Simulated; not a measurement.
This B2Ru structure is the end of a relaxation. It was relaxed at this level from a cell as deposited in COD.

Theory: DFT PBE, scalar-relativistic, plane waves, PAW. Cutoff 420 eV, Γ-centred mesh, Gaussian smearing, no spin polarisation.

```xyz
6
Lattice="2.8752 0.0000 0.0000 0.0000 4.6540 0.0000 0.0000 0.0000 4.0515" Properties=species:S:1:pos:R:3 pbc="T T T"
B     0.0000    3.7431    1.4736
B     0.0000    0.9108    1.4736
B     1.4376    1.4162    2.5779
B     1.4376    3.2378    2.5779
Ru    0.0000    0.0000    3.4360
Ru    1.4376    2.3270    0.6156
```

Formation energies are uncorrected and refer to the elements' standard structures at the same level.

(1) What space group does it have?

(2) What is its formation energy per atom?

(3) Is it a metal?

Results:

(1) Pmmn (No. 59). Conventional cell: a = 2.875 Å, b = 4.654 Å, c = 4.052 Å. Around B lie 3 B at 1.82–1.88 Å and 4 Ru at 2.16–2.28 Å; around Ru lie 8 B at 2.16–2.28 Å.

(2) −0.29 eV/atom. Whether it is stable depends on the other phases of the system, which aren't compared here.

(3) Yes, bands cross the Fermi level on the 14×8×10 mesh.

The last run used a 14×8×10 mesh (in the run's order of axes) for its 6-atom cell and Gaussian smearing of 0.10 eV. A structure relaxed within its symmetry needn't be a true minimum.

Wall-clock times with 6 atoms in the input, where recorded: PBE single point (2 runs), 6.5 to 21 s each; PBE cell relaxation (2 runs), 41 s to 2.7 min each. They ran on one thread of Intel Xeon at 2.5 GHz (Skylake/Cascade Lake). Each time covers all that its run computed. The hosts were shared, so the times are rough. The program was a development build.
